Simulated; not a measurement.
Computed with DFT PBE, scalar-relativistic, plane waves, PAW. All cells share a 420 eV cutoff and Γ-centred k meshes spaced at most 0.3 Å⁻¹ (0.19 for metals, 2π included).

Temperature and zero-point effects are left out. The comparison covers the computed candidates alone. For metals, differences of a few meV/atom aren't resolved. No run is spin-polarised.

30 distinct structures were compared, and only named types are asked about.

Task: Which is lower for Sn, the lonsdaleite or the indium (bct) structure, and by how much?

Result: The lonsdaleite structure, by 41 meV/atom. It takes 36.7 Å³/atom against 27.9.

Task: Which is lower for Sn, the dhcp or the beta-tin structure, and by how much?

Result: The beta-tin structure, by 19 meV/atom. It takes 28.4 Å³/atom against 27.9.

Task: Which is lower for Sn, the lonsdaleite or the simple hexagonal structure, and by how much?

Result: The lonsdaleite structure, by 26 meV/atom. It takes 36.7 Å³/atom against 28.4.

Timing: 53 of the runs behind this (PBE cell relaxation) needed 8.1 s to 12 min of wall time each (median 76 s), on 1 to 4 threads of various Arm Neoverse and Intel Xeon processors (where recorded). Some hosts were shared, and the program was a development build.
